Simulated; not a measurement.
**TlBi2: compression at zero temperature**

An exercise on one series of results from a longer session: the logs are not shown, and one member is left open.

Computed with an electronic-structure code (DFT PBE, scalar-relativistic, plane waves, PAW, unless a step's input says otherwise).

1 further run of the same task is left out (set aside as unsound or not needed).

## The structure to begin with

Symmetry: P6/mmm, No. 191, hexagonal system. The conventional cell has a = 5.765 Å, b = 5.765 Å, c = 3.395 Å, α = 90.00°, β = 90.00°, γ = 120.00°. Around Tl (site symmetry 6/mmm) lie 2 Tl at 3.40 Å and 12 Bi at 3.74 Å. Bi (site symmetry -6m2) has 5 Bi at 3.33 to 3.40 Å and 6 Tl at 3.74 Å as nearest neighbours.

As a file:

```cif
data_structure
_symmetry_space_group_name_H-M 'P 1'
_symmetry_Int_Tables_number 1
_cell_length_a 5.7653
_cell_length_b 5.7653
_cell_length_c 3.3955
_cell_angle_alpha 90.000
_cell_angle_beta 90.000
_cell_angle_gamma 120.000
_cell_volume 97.74
loop_
_atom_site_label
_atom_site_type_symbol
_atom_site_fract_x
_atom_site_fract_y
_atom_site_fract_z
_atom_site_occupancy
Tl1 Tl 0.00000 0.00000 0.00000 1
Bi1 Bi 0.66667 0.33333 0.50000 1
Bi2 Bi 0.33333 0.66667 0.50000 1
```

It goes back to an entry of the Materials Project.

It is the result of an earlier relaxation at this level (volume 32.58 Å³/atom; gap on the mesh: none (metal)).

The first run:

input.yaml

```yaml
crystal:
  lattice:
    - [5.8023614785, 0.0, 0.0]
    - [-2.9011807392, 5.0249924423, 0.0]
    - [0.0, 0.0, 3.4173077761]
  atoms:
    - { symbol: Tl, position: [0.0, 0.0, 0.0] }
    - { symbol: Bi, position: [0.6666666667, 0.3333333333, 0.5] }
    - { symbol: Bi, position: [0.3333333333, 0.6666666667, 0.5] }
basis:
  ecutwfc: 420
kpoints:
  mp_grid: { grid: [9, 9, 12] }
hamiltonian:
  xc: pbe
scf:
  occupations: { method: gaussian, width: 0.1 }
output:
  forces: true
  stress: true
  eigenvalues: true
relax:
  adjacent_minimum: "off"
  f_tol: 0.008
  max_steps: 50
  cell: { stress_tol: 0.08, p_target: -2.0 }
```

Steps of the session up to this table: Target pressure -2 GPa; 2 GPa; 5 GPa; 10 GPa; Target pressure 20 GPa; 40 GPa.

One of the session's tables, all rows but one given; the rest of the session is left out.

Lengths are those of the vectors of the cell that was run:

| P (GPa) | V (Å³/atom) | a (Å) | b (Å) | c (Å) | ΔH (eV/atom) |
| --- | --- | --- | --- | --- | --- |
| -2 | 34.47 | 5.873 | 5.873 | 3.462 | -0.418 |
| 0 | 32.58 | 5.765 | 5.765 | 3.395 | 0.000 |
| 2 | 31.17 | 5.682 | 5.682 | 3.344 | 0.398 |
| 5 | 29.55 | 5.584 | 5.584 | 3.282 | 0.965 |
| 10 | ? | ? | ? | ? | ? |
| 20 | 25.05 | 5.287 | 5.287 | 3.105 | 3.484 |
| 40 | 22.11 | 5.069 | 5.069 | 2.981 | 6.409 |

Q: Estimate the row for P (GPa) = 10 from the others.

Worked estimate for «V (Å³/atom)». A straight line through the neighbours (5, 29.55) and (20, 25.05) gives 29.55 + (25.05 − 29.55) × (10 − 5) / (20 − 5) = 28.05; a parabola fitted to 4 rows on both sides gives 27.92.

The run gave: V (Å³/atom): 27.59; a (Å): 5.459; b (Å): 5.459; c (Å): 3.207; ΔH (eV/atom): 1.847. In «V (Å³/atom)» the line misses by +0.46 and the parabola by +0.33.

ΔH is E + PV over the energy at zero pressure; a, b and c are the vectors of the computed cell. 

To keep in mind: Other structures may take over in this range; these runs cannot find them.

Timing: 7 timed runs behind this (inputs of 3 atoms) needed 27 to 67 s of wall time each (median 56 s), on 1 to 2 threads of Arm Neoverse V2 (where recorded). Of these: PBE cell relaxation, 27 s on 2 threads. Some hosts were shared, so the times are rough. The program was a development build.
